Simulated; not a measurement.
**OsO2**

Level of theory: DFT, PBE with spin–orbit coupling, two-component spinors; plane waves to 420 eV with PAW datasets, 6×6×10 k-mesh, Gaussian smearing of 0.05 eV; PAW files: the program's generated set soft_2.

```
CELL_PARAMETERS angstrom
4.52120 0.00000 0.00000
0.00000 4.52120 0.00000
0.00000 0.00000 3.20932
ATOMIC_POSITIONS crystal
Os 0.00000 0.00000 0.00000
Os 0.50000 0.50000 0.50000
O 0.30853 0.30853 0.00000
O 0.19147 0.80853 0.50000
O 0.69147 0.69147 0.00000
O 0.80853 0.19147 0.50000
```

The chain of runs began from a cell as deposited in COD, expanded in volume.

Magnetic state: non-magnetic, site spin moments none.

The run above is the reference. The same cell was run again with other input settings; several of them aren't fit for production, so the rows show the settings' effect and aren't properties of the material.

| keys changed | outcome | ΔE (meV/atom) | P (GPa) | gap on the mesh (eV) | cell moment (μB) | largest force component (eV/Å) | SCF iterations | rough core-seconds | new warnings |
| --- | --- | --- | --- | --- | --- | --- | --- | --- | --- |
| none (reference) | converged | 0.0 | 0.0 | metal | 0.00 | 0.003 | – | – | – |
| scf.occupations.method: "gaussian" → "methfessel_paxton"; scf.occupations.width: 0.05 → 0.001 | converged | 0.0 | 0.0 | metal | 0.01 | 0.005 | 18 | 170 | – |
| scf.occupations.width: 0.05 → 0.025; basis.xc_grid: 3 | converged | 0.0 | 0.0 | metal | 0.00 | 0.005 | 16 | 140 | – |
| hamiltonian.dispersion: "d4"; scf.algorithm: "density_mixing" | converged | – | -3.6 | metal | 0.00 | 0.008 | 16 | 130 | dispersion switch in reach |
| basis.ecutrho_ratio: 4 → 6 | converged | 0.0 | 0.0 | metal | 0.00 | 0.003 | 16 | 140 | – |
| scf.mixing.algorithm: "msr1"; scf.mixing.beta: 0.1 | converged | 0.0 | 0.0 | metal | 0.00 | 0.003 | 22 | 240 | – |

These changes also left energy (to 0.1 meV/atom), pressure, gap, moment and forces as in the reference: accuracy: "low"; basis.xc_grid: 1.

ΔE is the energy with the smearing extrapolated to zero. It is left out where the change alters the Hamiltonian or the spin treatment. The varied runs start from atomic densities (corrected by the program's trained start where that serves), with the default search for lower states unless a row changes it.

(1) What happens with these changes: hamiltonian.xc: "pbe" → "rpbe"; kpoints.mp_grid.grid: [6, 6, 10] → [8, 8, 12]?

Answer:

(1) outcome converged, P (GPa) 5.0, gap on the mesh (eV) metal, cell moment (μB) 0.00, largest force component (eV/Å) 0.020, SCF iterations 20, rough core-seconds 500.

The pair part of a dispersion correction pulls inward (a three-body part mostly pushes out), and in metals and ionic crystals with large ions it often overbinds.

Of the reference: The starting moments died out; a magnetic state reached from other starts isn't excluded. 

Hardware used for the timed runs behind this: 4 threads of Arm Neoverse V2. The hosts were shared with other jobs. The program was a development build.
